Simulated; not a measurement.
# YSb (Fm-3m): settings compared

One crystal, YSb, is run at these levels: PBEsol, LDA, PBE; tasks: phonons, band structure.

Everything below comes from runs of the program. Logs are shortened: lines on timing, memory, paths and dates and some standing lists are left out, and cuts for length are marked.

## 1. The crystal as given

Symmetry: Fm-3m, No. 225, cubic system. The conventional cell has a = 6.190 Å, b = 6.190 Å, c = 6.190 Å, α = 90.00°, β = 90.00°, γ = 90.00°. Sb (site symmetry m-3m) is surrounded by 6 Y at 3.10 Å. Y (site symmetry m-3m) is surrounded by 6 Sb at 3.10 Å.

## 2. Phonons, PBEsol

Contents of input.yaml:

```yaml
crystal:
  lattice:
    - [0.0, 3.095, 3.095]
    - [3.095, 0.0, 3.095]
    - [3.095, 3.095, 0.0]
  atoms:
    - { symbol: Sb, position: [0.0, 0.0, 0.0] }
    - { symbol: "Y", position: [0.5, 0.5, 0.5] }
kpoints:
  mp_grid: { grid: [6, 6, 6] }
scf:
  occupations: { method: fermi_dirac, width: 0.05 }
hamiltonian:
  xc: pbesol
  pseudopotentials: { kind: all_electron, lapw: { basis_error: 0.001 } }
output: {}
phonons:
  method: fd
  supercell: [1, 1, 1]
```

Potentials or basis: all-electron LAPW, scalar-relativistic.

Run with:

```console
dft run input.yaml --threads 1 --pin off --max-ram 3072MiB --backend cpu --events-out ev --progress --plain --runs-dir out
```

Log:

```text
Warning: RAYON_NUM_THREADS=1 ignored (pool sized by the plan → 1); use --threads N
LAPW: plane waves up to 7.162 Å⁻¹, error target 1.0e-3 eV per atom; small_component_spin mean_spin; Y in spheres of 1.456 Å, 27 of its electrons in bands, Dirac shells []; Sb in spheres of 1.546 Å, 23 of its electrons in bands, Dirac shells [] (how accurate: hamiltonian.pseudopotentials.lapw.basis_error, Limitations)
Engine: dft, x86_64-unknown-linux-gnu
Pseudopotentials: kind: all_electron
Pseudopotential: Sb, LAPW, valence charge 23, lapw/all_electron/scalar/gaussian/Sb, Koelling and Harmon's equation, gaussian nucleus
Pseudopotential: Y, LAPW, valence charge 27, lapw/all_electron/scalar/gaussian/Y, Koelling and Harmon's equation, gaussian nucleus
Functional definition: PBEsol
  exchange = pbesol_x
  correlation = pbesol_c
Crystal: 2 atoms, lattice volume = 59.294 Å³
Basis set: ecut = 195.43473246229024 eV, 339 PW (Γ), exchange–correlation at level 2
Bands: 30, of which v1, the nominal top of the filled ones, is band 25 counted from 1 (24 counted from 0)
Symmetry: 48 space group operations
k-points: 16 of 216
Non-local potential: Sb, projectors of the file, none
Non-local potential: Y, projectors of the file, none
Initial density: superposition of atomic densities (chi_scale 0.1, normalization cell, long waves kept (reshape's long-wave potential 0.00 eV rms))
Initial wavefunctions: plane waves of lowest kinetic energy (no species holds an atomic orbital)
Functional: x = pbesol(κ = 0.804, μ = 0.12345679012345678), c = pbesol(β = 0.046)
iter 1 solved again at ethr=1.07e-3 eV; its pass at ethr=1.00e-1 eV (dr2=5.33e-1 eV) is discarded
SCF iter   1: F=—  HF=-268360.088749 eV  |F-HF|=—  |Δ(HF+E_count)|=         —  Δρ=2.03e-2  dr2=5.33e-1  ethr=1.07e-3  ⟨swp⟩=2.2  Hψ=2863  notcnv=0
preconditioner: auto → none  [insulator: Δε(μ)=0.302 eV  Ē_g=7.119 eV  σ=0.050 eV  W_gap=0.91  n_scr=14 (ndim 8)  ℏωp=13.6 eV  f_vac=0.000  D(μ)=0.12/eV (n_scr^D=0)  ε∞_Penn≈4.7]
iter 2 solved again at ethr=2.23e-5 eV; its pass at ethr=1.07e-3 eV (dr2=1.12e-2 eV) is discarded
SCF iter   2: F=—  HF=-268359.960085 eV  |F-HF|=—  |Δ(HF+E_count)|=   1.29e-1  Δρ=5.40e-3  dr2=1.12e-2  ethr=2.23e-5  ⟨swp⟩=2.0  Hψ=2511  notcnv=0
SCF iter   3: F=—  HF=-268359.952641 eV  |F-HF|=—  |Δ(HF+E_count)|=         —  Δρ=3.69e-3  dr2=1.22e-2  ethr=2.23e-5  ⟨swp⟩=2.4  Hψ=1532  notcnv=0
the basis was enlarged: its passes take 102.4 KiB over the memory plan, 1 of 1 planned eigensolver slots
SCF iter   4: F=—  HF=-268359.953186 eV  |F-HF|=—  |Δ(HF+E_count)|=   5.46e-4  Δρ=9.12e-4  dr2=4.99e-4  ethr=2.23e-5  ⟨swp⟩=2.0  Hψ=1451  notcnv=0
SCF iter   5: F=—  HF=-268359.953242 eV  |F-HF|=—  |Δ(HF+E_count)|=   5.60e-5  Δρ=1.29e-4  dr2=6.39e-6  ethr=9.99e-7  ⟨swp⟩=2.0  Hψ=1452  notcnv=0
SCF iter   6: F=—  HF=-268359.953249 eV  |F-HF|=—  |Δ(HF+E_count)|=   6.81e-6  Δρ=1.79e-5  dr2=1.20e-7  ethr=1.28e-8  ⟨swp⟩=2.9  Hψ=1476  notcnv=0
SCF iter   7: F=—  HF=-268359.953249 eV  |F-HF|=—  |Δ(HF+E_count)|=   2.39e-7  Δρ=2.59e-6  dr2=3.62e-9  ethr=2.40e-10  ⟨swp⟩=2.9  Hψ=1497  notcnv=0
SCF iter   8: F=-268359.953249 eV  HF=-268359.953249 eV  |F-HF|=2.91e-10  |Δ(HF+E_count)|=   4.77e-9  Δρ=1.87e-7  dr2=2.91e-11  ethr=7.25e-12  ⟨swp⟩=2.9  Hψ=1484  notcnv=0
SCF 1 converged in 8 iterations: F = -268359.953249 eV  dr2 = 2.91e-11
Symmetry: 8 space group operations
k-points: 30 of 216 (time reversal used)
Initial density: handed on by an earlier stage of this run
Initial wavefunctions: plane waves of lowest kinetic energy (no species holds an atomic orbital; no wavefunctions were taken with the density)
iter 1 solved again at ethr=4.23e-7 eV; its pass at ethr=1.00e-1 eV (dr2=2.11e-4 eV) is discarded
SCF iter   1: F=—  HF=-268359.953092 eV  |F-HF|=—  |Δ(HF+E_count)|=         —  Δρ=3.70e-4  dr2=2.04e-4  ethr=4.23e-7  ⟨swp⟩=5.0  Hψ=6876  notcnv=0
preconditioner: auto → Kerker (q_TF=auto, 2.652 Å⁻¹)  [metal: Δε(μ)=0.073 eV  Ē_g=6.754 eV  σ=0.050 eV  W_gap=0.33  n_scr=14 (ndim 8)  ℏωp=13.6 eV  f_vac=0.008  D(μ)=0.66/eV (n_scr^D=0)]
SCF iter   2: F=—  HF=-268359.953046 eV  |F-HF|=—  |Δ(HF+E_count)|=   4.54e-5  Δρ=2.44e-4  dr2=8.84e-5  ethr=4.07e-7  ⟨swp⟩=2.0  Hψ=2728  notcnv=0
SCF iter   3: F=—  HF=-268359.953023 eV  |F-HF|=—  |Δ(HF+E_count)|=   2.29e-5  Δρ=1.09e-4  dr2=1.89e-5  ethr=1.77e-7  ⟨swp⟩=2.0  Hψ=2728  notcnv=0
iter 4 solved again at ethr=2.54e-10 eV; its pass at ethr=3.78e-8 eV (dr2=1.27e-7 eV) is discarded
SCF iter   4: F=—  HF=-268359.953018 eV  |F-HF|=—  |Δ(HF+E_count)|=   5.49e-6  Δρ=1.60e-5  dr2=1.27e-7  ethr=2.54e-10  ⟨swp⟩=2.4  Hψ=4580  notcnv=0
SCF iter   5: F=—  HF=-268359.953018 eV  |F-HF|=—  |Δ(HF+E_count)|=   2.06e-7  Δρ=5.92e-6  dr2=1.87e-8  ethr=2.54e-10  ⟨swp⟩=2.0  Hψ=2728  notcnv=0
SCF iter   6: F=—  HF=-268359.953018 eV  |F-HF|=—  |Δ(HF+E_count)|=   9.72e-9  Δρ=2.04e-6  dr2=3.20e-9  ethr=3.75e-11  ⟨swp⟩=2.0  Hψ=2729  notcnv=0
SCF iter   7: F=-268359.953018 eV  HF=-268359.953018 eV  |F-HF|=2.33e-10  |Δ(HF+E_count)|=   1.57e-9  Δρ=5.10e-7  dr2=1.50e-10  ethr=6.39e-12  ⟨swp⟩=2.1  Hψ=2730  notcnv=0
SCF 2 converged in 7 iterations: F = -268359.953018 eV  dr2 = 1.50e-10
iter 1 solved again at ethr=1.27e-7 eV; its pass at ethr=1.00e-1 eV (dr2=6.34e-5 eV) is discarded
SCF iter   1: F=—  HF=-268359.953032 eV  |F-HF|=—  |Δ(HF+E_count)|=         —  Δρ=2.34e-4  dr2=5.56e-5  ethr=1.27e-7  ⟨swp⟩=5.4  Hψ=7356  notcnv=0
SCF iter   2: F=—  HF=-268359.953022 eV  |F-HF|=—  |Δ(HF+E_count)|=   1.07e-5  Δρ=1.45e-4  dr2=2.19e-5  ethr=1.11e-7  ⟨swp⟩=2.0  Hψ=2728  notcnv=0
SCF iter   3: F=—  HF=-268359.953019 eV  |F-HF|=—  |Δ(HF+E_count)|=   2.66e-6  Δρ=6.38e-5  dr2=5.01e-6  ethr=4.37e-8  ⟨swp⟩=2.0  Hψ=2728  notcnv=0
iter 4 solved again at ethr=2.11e-10 eV; its pass at ethr=1.00e-8 eV (dr2=1.05e-7 eV) is discarded
SCF iter   4: F=—  HF=-268359.953018 eV  |F-HF|=—  |Δ(HF+E_count)|=   1.04e-6  Δρ=1.09e-5  dr2=1.06e-7  ethr=2.11e-10  ⟨swp⟩=2.0  Hψ=4567  notcnv=0
SCF iter   5: F=—  HF=-268359.953018 eV  |F-HF|=—  |Δ(HF+E_count)|=   4.24e-8  Δρ=4.01e-6  dr2=1.27e-8  ethr=2.11e-10  ⟨swp⟩=2.0  Hψ=2728  notcnv=0
SCF iter   6: F=—  HF=-268359.953018 eV  |F-HF|=—  |Δ(HF+E_count)|=  5.82e-10  Δρ=1.75e-6  dr2=2.08e-9  ethr=2.53e-11  ⟨swp⟩=2.0  Hψ=2728  notcnv=0
SCF iter   7: F=-268359.953018 eV  HF=-268359.953018 eV  |F-HF|=6.40e-10  |Δ(HF+E_count)|=  4.66e-10  Δρ=4.36e-7  dr2=1.21e-10  ethr=5.56e-12 (applied; sched 4.15e-12)  ⟨swp⟩=2.1  Hψ=2732  notcnv=0
SCF 3 converged in 7 iterations: F = -268359.953018 eV  dr2 = 1.21e-10
SCF converged after 8 iterations
Free energy (F): -268359.953249 eV
Harris-Foulkes:  -268359.953249 eV  (|F-HF|=2.91e-10)
Internal energy: -268359.948229 eV  (E = F + TS)
E sigma→0 (E₀):  -268359.950739 eV
Entropy (-TS):   -0.005020 eV (-2.510 meV/atom)
Fermi energy:    11.864015 eV
--- Per-component energies (eV) ---
  E_band       = -3936.253371
  E_kinetic    = 280712.359566
  E_xc         = -7498.071857
  E_electrostatic = -541574.235939  (all electrons and nuclei)
  E_smearing   = -0.005020  (= −TS)
  E_closure    = 0.000000  (closes the sum)
  E_atoms      = -268348.044920  (free atoms, spherical and without spin; not in F)
  Σ components = -268359.953249   (vs F -268359.953249, Δ=0.00e0)
  Basis errors (estimates in eV, not in F): energy 3.2e-4 per atom: plane waves 2.9e-4 (1.6e-4 summed), levels above the bands 2.1e-37, relativity 9.5e-9, radial functions 3.4e-5, core shells 6.9e-7; eigenvalues (radial functions only) 5.8e-7; not estimated: angular momenta, meshes, grids; target (lapw.basis_error) 1.0e-3; muffin-tin radii Y 1.456 Å, Sb 1.546 Å
--- Forces (eV/Å), atoms counted from 1 ---
  atom   1  Sb    -0.00000000     0.00000000    -0.00000000
  atom   2  Y      0.00000000    -0.00000000     0.00000000
  max |Σ_I F_I| component: 9.86e-32 eV/Å
--- Band table (eV; the first three rows and the last of 16) ---
  k-point 0: bands = ["-269.0204", "-269.0204", "-269.0204", "-133.8966", "-133.8966", "-133.8966", "-133.8848", "-133.8848", "-130.8994", "-83.9249", "-83.9249", "-83.9249", "-30.7354", "-15.8758", "-15.8758", "-15.8428", "-15.8428", "-15.8428", "-10.7199", "-10.7199", "-10.7199", "2.1803", "12.7813", "12.7813", "12.7813", "13.1226", "13.1226", "13.1226", "13.7409", "13.7409"]
  k-point 1: bands = ["-269.0204", "-269.0204", "-269.0204", "-133.8966", "-133.8966", "-133.8966", "-133.8848", "-133.8848", "-130.8994", "-83.9249", "-83.9249", "-83.9249", "-30.7341", "-15.8776", "-15.8776", "-15.8426", "-15.8421", "-15.8421", "-10.7455", "-10.7178", "-10.7178", "2.4627", "10.8151", "11.5703", "11.5703", "13.5123", "13.5123", "13.6714", "15.3102", "15.3102"]
  k-point 2: bands = ["-269.0204", "-269.0204", "-269.0204", "-133.8966", "-133.8966", "-133.8966", "-133.8848", "-133.8848", "-130.8994", "-83.9249", "-83.9249", "-83.9249", "-30.7316", "-15.8812", "-15.8812", "-15.8423", "-15.8405", "-15.8405", "-10.7959", "-10.7135", "-10.7135", "3.1590", "8.7706", "10.6018", "10.6018", "14.1342", "14.3113", "14.3113", "17.0678", "17.3873"]
  k-point 15: bands = ["-269.0204", "-269.0204", "-269.0204", "-133.8966", "-133.8966", "-133.8966", "-133.8848", "-133.8848", "-130.8994", "-83.9249", "-83.9249", "-83.9249", "-30.7292", "-15.8778", "-15.8734", "-15.8428", "-15.8391", "-15.8371", "-10.7897", "-10.7653", "-10.7473", "3.4889", "9.3517", "10.0629", "10.1034", "13.3876", "14.7700", "15.1017", "15.5900", "15.9527"]
--- Phonons: 2 displaced members + reference (amplitude 0.01 Å, Σ member SCF iterations 14) ---
  symmetry images taken by strict's conditions (phonons.symmetry_images: auto; settled by no image being taken that strict refuses)
  ASR residual: 1.352e-4 → 0.000e0 eV/Å²; symmetrization residual: 4.851e-5 eV/Å²
  largest component of a force at the reference: 2.2e-30 eV/Å
  ASR residual per site (eV/Å²): 1.35e-4 1.35e-4
  Γ frequencies (cm⁻¹): 0.00 0.00 0.00 156.53 156.53 156.53
  density of states and harmonic sums: on the 17×17×17 q-mesh, interpolated from the force constants of a 1×1×1 supercell (no non-analytic term)
  largest difference from the sums on the solved wave vectors: F 5.98e-1 eV, S 8.57e-4 and C_V 2.58e-4 eV/K
  zero-point energy: 0.040012 eV/cell   skipped modes (ω ≤ 0): 3   left out of the sums: 1.02e-4 of the cell's modes: C_V's classical limit lies that fraction below 3 k_B per atom; for a crystal, a wire or a layer, F and S can be off by more, and a phonons.interpolated_qmesh denser along its periods is the remedy for the sampling
```

Run time: 21 s. Hardware: 1 thread of Intel Xeon Platinum 8488C (Sapphire Rapids), shared host; peak memory 0.36 GiB.

Results:

```
Free energy                   : -268359.9532 eV
Band gap on the k mesh        : none (metal or under the smearing width)
Highest phonon frequency at Γ : 157 cm⁻¹
```

Phonon frequencies in cm⁻¹ (negative: imaginary):
| q point | frequencies |
| --- | --- |
| (0.000, 0.000, 0.000) | 0 0 0 157 157 157 |

Caveat: the k mesh is thin for a metal, which can move the energy by tens of meV per atom; a metal's response needs a denser mesh. The run has no spin-orbit coupling, so splittings on Sb are missing.

## 3. Band structure, LDA

Contents of input.yaml:

```yaml
crystal:
  lattice:
    - [0.0, 3.095, 3.095]
    - [3.095, 0.0, 3.095]
    - [3.095, 3.095, 0.0]
  atoms:
    - { symbol: Sb, position: [0.0, 0.0, 0.0] }
    - { symbol: "Y", position: [0.5, 0.5, 0.5] }
kpoints:
  mp_grid: { grid: [8, 8, 8] }
  band_path:
    path:
      - [0.0, 0.0, 0.0]
      - [0.5, 0.0, 0.5]
      - [0.5, 0.25, 0.75]
      - [0.375, 0.375, 0.75]
      - [0.0, 0.0, 0.0]
      - [0.5, 0.5, 0.5]
      - [0.625, 0.25, 0.625]
      - [0.5, 0.25, 0.75]
    npoints: 6
scf:
  occupations: { method: fermi_dirac, width: 0.05 }
hamiltonian:
  xc: lda
  pseudopotentials: { kind: all_electron, lapw: { basis_error: 0.001 } }
output:
  forces: true
  stress: true
  eigenvalues: true
```

Potentials or basis: all-electron LAPW, scalar-relativistic.

Run with:

```console
dft run input.yaml --threads 1 --pin off --max-ram 3072MiB --backend cpu --events-out ev --progress --plain --runs-dir out
```

Log:

```text
Warning: RAYON_NUM_THREADS=1 ignored (pool sized by the plan → 1); use --threads N
LAPW: plane waves up to 6.909 Å⁻¹, error target 1.0e-3 eV per atom; small_component_spin mean_spin; Y in spheres of 1.506 Å, 27 of its electrons in bands, Dirac shells []; Sb in spheres of 1.589 Å, 23 of its electrons in bands, Dirac shells [] (how accurate: hamiltonian.pseudopotentials.lapw.basis_error, Limitations)
Engine: dft, aarch64-unknown-linux-gnu
[... 3 set-up lines as earlier in the session ...]
Functional definition: SPW92
  exchange = slater_x
  correlation = pw_c
Crystal: 2 atoms, lattice volume = 59.294 Å³
Basis set: ecut = 181.8462383150719 eV, 331 PW (Γ), exchange–correlation at level 2
Bands: 30, of which v1, the nominal top of the filled ones, is band 25 counted from 1 (24 counted from 0)
[... 1 set-up line as earlier in the session ...]
Space group: Fm-3m (ITA 225), of the structure as read, at distance tolerance 3.9e-5 Å
k-points: 29 of 512
[... 27 lines left out ...]
  E_kinetic    = 280527.980545
  E_xc         = -7374.962822
  E_electrostatic = -541391.479910  (all electrons and nuclei)
  E_smearing   = -0.002604  (= −TS)
  E_closure    = 0.000000  (closes the sum)
  E_atoms      = -268226.096862  (free atoms, spherical and without spin; not in F)
  Σ components = -268238.464791   (vs F -268238.464791, Δ=0.00e0)
  Basis errors (estimates in eV, not in F): energy 2.9e-4 per atom: plane waves 2.6e-4 (1.4e-4 summed), levels above the bands 8.0e-36, relativity 3.4e-9, radial functions 3.0e-5, core shells 2.7e-7; eigenvalues (radial functions only) 1.5e-6; not estimated: angular momenta, meshes, grids; target (lapw.basis_error) 1.0e-3; muffin-tin radii Y 1.506 Å, Sb 1.589 Å
--- Forces (eV/Å), atoms counted from 1 ---
  atom   1  Sb    -0.00000000     0.00000000     0.00000000
  atom   2  Y      0.00000000    -0.00000000    -0.00000000
  max |Σ_I F_I| component: 3.29e-30 eV/Å
--- Stress (GPa, compression-positive) ---
       -3.869514      -0.000000      -0.000000
       -0.000000      -3.869514      -0.000000
       -0.000000      -0.000000      -3.869514
  P = ⅓ Tr σ = -3.8695 GPa (-38.695 kbar)
--- Band table (eV; the first three rows and the last of 29) ---
  k-point 0: bands = ["-268.9501", "-268.9501", "-268.9501", "-134.2036", "-134.2036", "-134.2036", "-134.1913", "-134.1913", "-130.7595", "-83.8859", "-83.8859", "-83.8859", "-30.8697", "-15.9754", "-15.9754", "-15.9417", "-15.9417", "-15.9417", "-10.8692", "-10.8692", "-10.8692", "1.9960", "12.6211", "12.6211", "12.6211", "12.9482", "12.9482", "12.9482", "13.5797", "13.5797"]
  k-point 1: bands = ["-268.9501", "-268.9501", "-268.9501", "-134.2036", "-134.2036", "-134.2036", "-134.1913", "-134.1913", "-130.7595", "-83.8859", "-83.8859", "-83.8859", "-30.8690", "-15.9764", "-15.9764", "-15.9416", "-15.9413", "-15.9413", "-10.8842", "-10.8679", "-10.8679", "2.1561", "11.2327", "11.7386", "11.7386", "13.2023", "13.2023", "13.4179", "14.6310", "14.6310"]
  k-point 2: bands = ["-268.9501", "-268.9501", "-268.9501", "-134.2036", "-134.2036", "-134.2036", "-134.1913", "-134.1913", "-130.7595", "-83.8859", "-83.8859", "-83.8859", "-30.8672", "-15.9790", "-15.9790", "-15.9414", "-15.9402", "-15.9402", "-10.9202", "-10.8647", "-10.8647", "2.5920", "9.5644", "10.8554", "10.8554", "13.6726", "13.6881", "13.6881", "16.2090", "16.2090"]
  k-point 28: bands = ["-268.9501", "-268.9501", "-268.9501", "-134.2036", "-134.2036", "-134.2036", "-134.1913", "-134.1913", "-130.7595", "-83.8859", "-83.8859", "-83.8859", "-30.8635", "-15.9789", "-15.9730", "-15.9400", "-15.9400", "-15.9360", "-10.9267", "-10.9267", "-10.8944", "3.3331", "9.5156", "9.5156", "9.6565", "14.1793", "14.1793", "14.6122", "15.3666", "15.8378"]
```

Wall time 8.5 s (1 thread of Arm Neoverse V2, shared host); peak memory 0.29 GiB.

Results:

```
Free energy             : -268238.4648 eV
Pressure                : -3.9 GPa
Band gap along the path : none (metal or under the smearing width)
```

Levels at the corners of the path, in eV from the Fermi level:
| point | band 22 | band 23 | band 24 | band 25 | band 26 | band 27 | band 28 | band 29 |
| --- | --- | --- | --- | --- | --- | --- | --- | --- |
| Γ | -9.88 | 0.75 | 0.75 | 0.75 | 1.08 | 1.08 | 1.08 | 1.71 |
| X | -8.75 | -2.83 | -0.70 | -0.70 | -0.43 | 2.52 | 2.84 | 3.49 |
| W | -8.54 | -2.36 | -2.36 | -2.22 | 2.31 | 2.31 | 2.74 | 3.49 |
| K | -8.57 | -2.63 | -2.61 | -1.30 | 1.03 | 3.08 | 3.48 | 3.51 |
| Γ | -9.88 | 0.75 | 0.75 | 0.75 | 1.08 | 1.08 | 1.08 | 1.71 |
| L | -8.45 | -4.16 | -1.76 | -1.76 | 2.84 | 2.84 | 3.08 | 3.40 |
| U | -8.57 | -2.63 | -2.61 | -1.30 | 1.03 | 3.08 | 3.48 | 3.51 |
| W | -8.54 | -2.36 | -2.36 | -2.22 | 2.31 | 2.31 | 2.74 | 3.49 |

Caveat: spin-orbit coupling is left out, which moves the levels of the heavy elements.

[end of part 1 of 2]
